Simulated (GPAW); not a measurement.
Runs of GPAW 26.7.0 on PtSe2 (Sudovikovite). Symmetry: P-3m1, No. 164, trigonal system. The conventional cell has a = 3.724 Å, b = 3.724 Å, c = 5.062 Å, α = 90.00°, β = 90.00°, γ = 120.00°. Pt (site symmetry -3m) is surrounded by 6 Se at 2.49 Å. Se (site symmetry 3m) has 3 Pt at 2.49 Å as nearest neighbours. 

```tsv
task	level	potentials or basis	spin	cell	band path	band points	data set	eigensolver	spin axis theta (degrees)	gap on the mesh (eV)	pressure (GPa)	relaxed volume (Å³/atom)	largest force (eV/Å)
band structure	LDA	the program's PAW data sets (release 1.2.1) made for this functional, other valence, pw	off	as given	GMKGALHA,LM,KH	100	Pt 10	-	-	-	0.1	-	0.30
band structure	BLYP	PAW data sets generated in the run's folder for this functional, pw	SOC, no magnetisation	as given	GMKGALHA,LM,KH	60	-	davidson	54.7	-	(b)	-	(c)
relaxation of cell and atoms	BLYP+D4	PAW data sets generated in the run's folder for this functional, pw	off	relaxed	-	-	-	davidson	-	none	0.0	20.32	0.01
band structure	LDA	PAW data sets generated in the run's folder for this functional, pw	off	as given	GMKGALHA,LM,KH	100	-	-	-	-	-0.7	-	0.19
relaxation of cell and atoms	PW91+D3(BJ)	PAW data sets generated in the run's folder for this functional, pw	off	relaxed	-	-	-	-	-	none	0.0	(a)	-
```

Alike in all rows: k mesh 6 × 6 × 4; cutoff (eV) 600; smearing fermi-dirac 0.05 eV.

Task: Fill in the values left out.

Result: (a) 20.26; (b) 14.3; (c) 0.99.

Caveats: spin-orbit coupling is left out, which moves the levels of the heavy elements (some runs); the real-space grid changes only in steps as the cell moves (some runs); pairwise dispersion overbinds metals, which lowers pressure and volume (some runs); spin-orbit coupling was added after a scalar SCF, so levels and gaps hold it while energy, forces, pressure and moments don't (some runs); this program's spin-orbit splittings come out too wide for heavy elements (some runs).

A k mesh can miss the band edges, and rows without SOC leave out spin-orbit coupling on Pt, Se.

A gap of «none» marks a metal or a gap under the smearing width.

The runs don't all hold the same shells in valence.

Runs at the PBE level aren't shown here.

Wall-clock times with 3 atoms in the input: BLYP band structure, 76 s; LDA band structure (2 runs), 1.8 to 2 min each; PW91+D3(BJ) cell relaxation, 4.6 min; BLYP+D4 cell relaxation, 16 min. They ran on one thread of Arm Neoverse V1. The times give a sense of scale, and aren't a controlled comparison. The hosts were shared with other jobs, which can slow a run.
